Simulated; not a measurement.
# Al$_{2}$O$_{3}$: energy along a strain

Al$_{2}$O$_{3}$, R3m, a = 2.988 Å, c = 17.154 Å. This isn't the usual stable structure of the compound. The program: LDA, PAW, 420 eV, Γ-centred 12×12×12 mesh on 5 atoms, Gaussian smearing 0.05 eV; no spin polarisation. Cell vectors (Å): 1.494 0.863 5.718; -1.494 0.863 5.718; 0.000 -1.725 5.718. The cell is strained by x per cent times the pattern (0 0 0 0 0 1) in the order xx yy zz yz xz xy (engineering shears), with fractional coordinates held. y is the free energy over the start, V0 = 8.844 Å³/atom. Symmetry makes y even in x.

| x (%) | y (meV/atom) |
| --- | --- |
| -4.00 | ? |
| -2.00 | 1.97 |
| 0.00 | 0.00 |
| 1.00 | 0.50 |
| 2.50 | 3.08 |
| 3.00 | 4.43 |
| 3.50 | 6.03 |

Q: Fit y = c2 x² + c4 x⁴ to the other rows, get the stiffness along the pattern, and predict the missing energy.

A: Least squares on the rows shown. y = 0.4932 x² − 8.517×10⁻⁵ x⁴. The clamped-ion stiffness p·C·p = 2 × 4.932 eV × 160.2 / 8.844 Å³ = 179 GPa, which is C66 in these axes. At x = -4.00 the fit asked for gives 7.87 meV/atom. The run gave 7.88 meV/atom, so the fit is 0.01 meV/atom too low, a small miss on the scale of the series.

Timing: 7 of the runs behind this (LDA single point; inputs of 5 atoms) needed 21 s to 2.2 min of wall time each (median 1.8 min), on 1 to 2 threads of Intel Xeon at 2.5 GHz (Skylake/Cascade Lake). The hosts were shared with other jobs. The program was a development build.
